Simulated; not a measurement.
**EuNiGe3: Ni on an Eu site + Eu on a Ni site**

Computed with a plane-wave PAW code (scalar-relativistic, PAW set soft_2): PBEsol, collinear spin, 420 eV cutoff, k-mesh 4×4×2 shifted by half a step.

The relaxed host crystal (no gap at this level of theory):

```
CELL_PARAMETERS angstrom
-2.14347 2.14347 4.86151
2.14347 -2.14347 4.86151
2.14347 2.14347 -4.86151
ATOMIC_POSITIONS crystal
Eu 0.00297 0.00297 0.00000
Ge 0.24767 0.74767 0.50000
Ge 0.74767 0.24767 0.50000
Ge 0.58143 0.58143 0.00000
Ni 0.34576 0.34576 0.00000
```

Supercell of 20 atoms, rows of the matrix [[-1,1,0],[1,1,2],[1,1,0]] times the cell vectors; Ni on an Eu site at (0.003, 0.003, 0.000); Eu on a Ni site at (0.346, 0.346, 0.000) in fractions of the cell above. Atoms are relaxed at the host's cell, from a start shaken by 0.03 Å near the defect.

The largest move of an atom from its ideal place is 2.7 Å, so the cell rearranged and didn't merely relax: around the ideal place of the first change lie Ge 0.94 Å, Ni 1.49 Å, Eu 2.77 Å, Ge 2.89 Å, Ge 2.94 Å, Ge 3.06 Å, against Ge 3.13 Å, Ge 3.13 Å, Ge 3.20 Å, Ge 3.20 Å, Ge 3.20 Å, Ge 3.20 Å in the perfect crystal.

| charge | moment of the cell (μB) | gap of the cell on the mesh (eV) |
| --- | --- | --- |
| 0 | 27.31 | 0.00 |

At charge 0 the unpaired electrons sit on atoms with moments (μB): 4 Eu of 6.61 to 6.65.

No formation energy is given, since most atoms moved, by that rearrangement or by a distortion of the host itself.

Caveats: 4f shell without a U, which puts 4f levels too near the Fermi level; open f or d shells may hold a state above the lowest; most atoms moved far, the host may distort by itself; small supercell, so energies and levels can be off by tenths of an eV; one random start near the defect, so other minima are possible.

Wall-clock times, where recorded: PBEsol single point (20 atoms), 12 s; PBEsol cell relaxation (5 atoms), 65 s; PBEsol relaxation (20 atoms), 26 min. They ran on 8 threads of Intel Xeon 6975P-C (Granite Rapids). Launch command: `dft run input.yaml --threads 8 --pin off --max-ram 14336MiB --backend cpu --events-out ev --progress --plain --runs-dir out`. The times give a sense of scale, and aren't a controlled comparison. The machines were shared, so the times are rough. The program was a development build.
